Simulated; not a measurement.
# YbAl3 (Pm-3m): relaxation of cell and atoms with PBE

Aim: the relaxation of cell and atoms of YbAl3 with PBE.

Program: an electronic-structure code. These are calculated values, not measurements. Logs are shortened: lines on timing, memory, paths and dates and some standing lists are left out, and cuts for length are marked.

### Step 1. The structure

The structure is cubic, space group Pm-3m (No. 221). Conventional cell: a = 4.292 Å, b = 4.292 Å, c = 4.292 Å, α = 90.00°, β = 90.00°, γ = 90.00°. Yb (site symmetry m-3m) is surrounded by 12 Al at 3.03 Å. Al (site symmetry 4/mmm) is surrounded by 4 Yb at 3.03 Å and 8 Al at 3.03 Å.

The cell comes from a database or a generator and needn't be the stable form of this composition.

### Step 2. Relaxation of cell and atoms, PBE, collinear spin, ferromagnetic start

Input file input.yaml:

```yaml
crystal:
  lattice:
    - [4.2921, 0.0, 0.0]
    - [0.0, 4.2921, 0.0]
    - [0.0, 0.0, 4.2921]
  atoms:
    - { symbol: Yb, position: [0.0, 0.0, 0.0], spin: 1.0 }
    - { symbol: Al, position: [0.5, 0.0, 0.5] }
    - { symbol: Al, position: [0.5, 0.5, 0.0] }
    - { symbol: Al, position: [0.0, 0.5, 0.5] }
hamiltonian:
  xc: pbe
  pseudopotentials: { kind: paw }
magnetization:
  spin_polarized: true
kpoints:
  mp_grid: { grid: [6, 6, 6] }
scf:
  occupations: { method: fermi_dirac, width: 0.05 }
output:
  forces: true
  stress: true
  eigenvalues: true
relax:
  f_tol: 0.01
  max_steps: 40
  cell: { stress_tol: 0.05 }
```

Potentials or basis: built-in PAW.

Started as:

```sh
$ dft run input.yaml --threads 2 --pin off --max-ram 5632MiB --backend cpu --events-out ev --progress --plain --runs-dir out
```

Standard output:

```text
Warning: where an SCF of this run starts from atoms to list the orders of its open shells, Yb (site 0, from 0) starts with 0.44 μB on its 4f shell and 0.44 μB on its 5d shell, in the place of the 1.00 μB that the deck gives it: its open shells can hold no more by Hund's first rule. To start from spheres of the given moment, type scf.initial_density.shell_occupations: []
Warning: RAYON_NUM_THREADS=2 ignored (pool sized by the plan → 2); use --threads N
Engine: dft, x86_64-unknown-linux-gnu
Pseudopotentials: kind: paw
Pseudopotential: Yb, paw, valence charge 24, recommended cutoff 420 eV (normal), Yb.paw
Pseudopotential: Al, paw, valence charge 3, recommended cutoff 420 eV (normal), Al.paw
Functional definition: PBE
  parameter kappa = 0.804
  parameter beta = 0.06672455060314922
  exchange = pbe_x(kappa = kappa, mu = beta*pi^2/3)
  correlation = pbe_c(beta = beta)
Crystal: 4 atoms, lattice volume = 79.070 Å³
Basis set: ecut = 420 eV, 1551 PW (Γ), exchange–correlation on 60×60×60 points (8 copies of the dense FFT grid, shifted against one another)
Bands: 21, of which v1, the nominal top of the filled ones, is band 17 counted from 1 (16 counted from 0)
Symmetry: 48 space group operations
Space group: Pm-3m (ITA 221), of the structure as read, at distance tolerance 4.3e-5 Å
Magnetic group: BNS 221.92 (UNI 1594), of the structure as read, at distance tolerance 4.3e-5 Å
k-points: 20 of 216
Non-local potential: Yb, projectors of the file, l = 0: 3, l = 1: 2, l = 2: 2, l = 3: 3
Non-local potential: Al, projectors of the file, l = 0: 2, l = 1: 2, l = 2: 1
PAW form: soft (Blöchl's): semilocal exchange-correlation on the pseudo side does not see the compensation charge
PAW one-centre angular grid: Yb, 590 points (default); XC on 64 Gauss nodes
PAW one-centre angular grid: Al, 110 points (default); XC on 64 Gauss nodes
Initial density: superposition of atomic densities (chi_scale 0.1, normalization cell)
Starting moments: Σ|m| = 1 μB on 1 of 4 sites
Initial wavefunctions: pseudopotential atomic-orbital guess
Functional: x = pbe(κ = 0.804, μ = 0.2195149727645171), c = pbe(β = 0.06672455060314922)
iter 1 solved again at ethr=2.19e-3 eV; its pass at ethr=3.10e-3 eV (dr2=7.22e-1 eV) is discarded
SCF iter   1: F=—  HF=-15409.054087 eV  |F-HF|=—  |Δ(HF+E_count)|=         —  Δρ=3.49e-2 (↑3.49e-2 ↓1.52e-2)  dr2=7.24e-1  dr2_m=3.45e-1  M=0.108 μB ∫|m|=0.124 μB  β_m=0.30  ethr=2.19e-3  ⟨swp⟩=1.0  Hψ=5571  notcnv=0
Mixer restart at iter 1: flushing history
preconditioner: auto → Kerker (q_TF=auto, 2.359 Å⁻¹)  [metal: Δε(μ)=0.019 eV  Ē_g=8.385 eV  σ=0.050 eV  W_gap=0.09  n_scr=18 (ndim 8)  ℏωp=23.3 eV  f_vac=0.000  D(μ)=1.99/eV (n_scr^D=18)]
spin=Collinear: Kerker preconditioning applied to the charge; magnetization (m = ρ↑ − ρ↓) channel mixes plain (no charge-response kernel on spin).
SCF iter   2: F=—  HF=-15408.983544 eV  |F-HF|=—  |Δ(HF+E_count)|=   7.05e-2  Δρ=2.00e-2 (↑2.00e-2 ↓1.56e-2)  dr2=3.12e-1  dr2_m=1.79e-1  M=0.088 μB ∫|m|=0.103 μB  β_m=0.49  ethr=2.19e-3  ⟨swp⟩=2.3  Hψ=1324  notcnv=0
[... 81 lines left out ...]
SCF converged after 10 iterations
Magnetization: 0.0000 μB (16.5000 up, 16.5000 down)
Absolute magnetization: 0.0000 μB (∫|ρ↑−ρ↓|, with the PAW one-centre terms)
Spin contamination: 0.0000 ħ² per cell (⟨S²⟩ above its minimum at these occupations)
Per-site moments (μB) at R_I (Å): [(3.410370615689211e-10, 1.2337021296116948), (-9.42828520688353e-13, 1.2337021296116948), (-9.417989744224844e-13, 1.2337021296116948), (-9.418017449984955e-13, 1.2337021296116948)]
Free energy (F): -15408.889157 eV
Harris-Foulkes:  -15408.889157 eV  (|F-HF|=0.00e0)
Internal energy: -15408.869667 eV  (E = F + TS)
E sigma→0 (E₀):  -15408.879412 eV
Entropy (-TS):   -0.019489 eV (-4.872 meV/atom)
Fermi energy:    9.876499 eV
--- Per-component energies (eV) ---
  E_band       = 39.523933
  E_kinetic    = 433.165122
  E_local      = -7172.647379  (includes V_loc(G=0)·N_el)
  E_nonlocal   = 561.776893
  E_hartree    = 3195.969839
  E_xc         = -287.049523
  E_vxc        = -296.268455  (∫ρ·V_xc dr)
  E_paw        = -8745.827839  (= ΣΔE_a)
  E_vpaw       = 121.557965  (= ΣTr[D̂ρ^β])
  E_aug_tail   = -0.000003  (compensation charges beyond the density's cutoff)
  E_ewald      = -3394.256776
  E_smearing   = -0.019489  (= −TS)
  E_closure    = 0.000000  (closes the sum)
  Σ components = -15408.889157   (vs F -15408.889157, Δ=0.00e0)
--- Forces (eV/Å), atoms counted from 1 ---
  atom   1  Yb     0.00000000    -0.00000000    -0.00000000
  atom   2  Al    -0.00000000    -0.00000000     0.00000000
  atom   3  Al     0.00000000     0.00000000    -0.00000000
  atom   4  Al     0.00000000    -0.00000000     0.00000000
  max |Σ_I F_I| component: 4.60e-30 eV/Å
--- Stress (GPa, compression-positive) ---
       -0.018477       0.000000      -0.000000
        0.000000      -0.018477      -0.000000
       -0.000000      -0.000000      -0.018477
  P = ⅓ Tr σ = -0.0185 GPa (-0.185 kbar)
--- Band table (eV; the first three rows and the last of 40) ---
  k-point 0 ↑: bands = ["-41.1411", "-13.4510", "-13.4510", "-13.4510", "0.6728", "7.5965", "7.5965", "8.5857", "8.5857", "8.5857", "9.4228", "9.4228", "9.4228", "9.4953", "9.7159", "9.7159", "9.7159", "11.6095", "12.7099", "12.7099", "12.7099"]
  k-point 1 ↑: bands = ["-41.1409", "-13.4690", "-13.4496", "-13.4496", "0.9368", "6.3078", "7.7993", "8.6103", "8.6103", "9.1616", "9.4147", "9.4238", "9.4238", "9.4903", "9.6710", "9.6710", "9.8796", "12.2300", "12.2300", "12.6786", "12.8507"]
  k-point 2 ↑: bands = ["-41.1404", "-13.5045", "-13.4466", "-13.4466", "1.6993", "4.5298", "8.3694", "8.6587", "8.6587", "9.3685", "9.4017", "9.4169", "9.4169", "9.4808", "9.5622", "9.5622", "10.8385", "11.6580", "11.7764", "11.7764", "13.1854"]
  k-point 19 ↓: bands = ["-41.1384", "-13.5012", "-13.5012", "-13.5012", "5.4484", "5.4484", "5.4484", "6.0716", "7.9402", "7.9402", "7.9402", "9.4886", "9.4886", "9.4886", "9.5182", "9.5182", "9.5182", "9.5601", "11.1799", "15.2413", "15.2413"]
--- Relaxed structure (4 steps of the walk, 4 accepted, 1 SCFs on fresh bases) ---
  F+E_penalty+E_count = -15408.88915672 eV   max|allowed force component| = 1.693e-30 eV/Å   (the final SCF, on the basis selected at the relaxed cell)
  cell:  # Å, volume = 75.6666 Å³
    - [4.229620081516192, 2.5518571763130875e-33, -3.290130321661528e-34]
    - [2.359264181874364e-33, 4.229620081516192, -6.419766481290786e-35]
    - [-1.3561756691726786e-33, -6.419766481290786e-35, 4.229620081516192]
  atoms:
    - { symbol: Yb, position: [-4.954562211802123e-35, 4.7909681765066436e-36, 5.141526823568029e-36] }
    - { symbol: Al, position: [0.49999999999999994, -2.2202047647225994e-36, 0.49999999999999994] }
    - { symbol: Al, position: [0.49999999999999994, 0.49999999999999994, -1.4022345882457817e-36] }
    - { symbol: Al, position: [1.0283053647135982e-35, 0.49999999999999994, 0.49999999999999994] }
```

It took 23 s on 2 threads of Intel Xeon Platinum 8259CL at 2.50GHz (Skylake/Cascade Lake), shared host; peak memory 0.46 GiB.

Results:

* Free energy: -15408.8892 eV
* Relaxed volume: 18.92 Å³/atom
* Relaxed cell: a = 4.230 Å, b = 4.230 Å, c = 4.230 Å, α = 90.00°, β = 90.00°, γ = 90.00°
* Space group after relaxing (to 0.05 Å): Pm-3m (No. 221)
* Energy gained by relaxing: 7.7 meV/atom
* Ionic steps: 5
* Pressure after relaxing: 0.0 GPa
* Band gap on the k mesh: none (metal or under the smearing width)
* Net moment: 0.00 μB per cell
* Absolute moment: 0.00 μB per cell

The path:
| step | energy change (eV) | largest force (eV/Å) | volume (Å³) |
| --- | --- | --- | --- |
| 1 | 0.0000 | 0.0000 | 79.07 |
| 2 | -0.0248 | 0.0000 | 74.09 |
| 3 | -0.0316 | 0.0000 | 75.78 |
| 4 | -0.0317 | 0.0000 | 75.67 |
| 5 | -0.0310 | 0.0000 | 75.67 |

Final structure:
```
Yb Al
1.0
     4.22962    0.00000    0.00000
     0.00000    4.22962    0.00000
     0.00000    0.00000    4.22962
Yb Al
1 3
Direct
  0.00000 0.00000 0.00000
  0.50000 0.00000 0.50000
  0.50000 0.50000 0.00000
  0.00000 0.50000 0.50000
```

Caveat: the plane-wave basis is chosen anew once the cell has moved, so the energies of steps on either side of that aren't comparable; spin-orbit coupling is left out, which moves the levels of the heavy elements; without U or exact exchange the f levels are misplaced, which can close gaps and shift moments and volumes; the starting moments weren't kept.
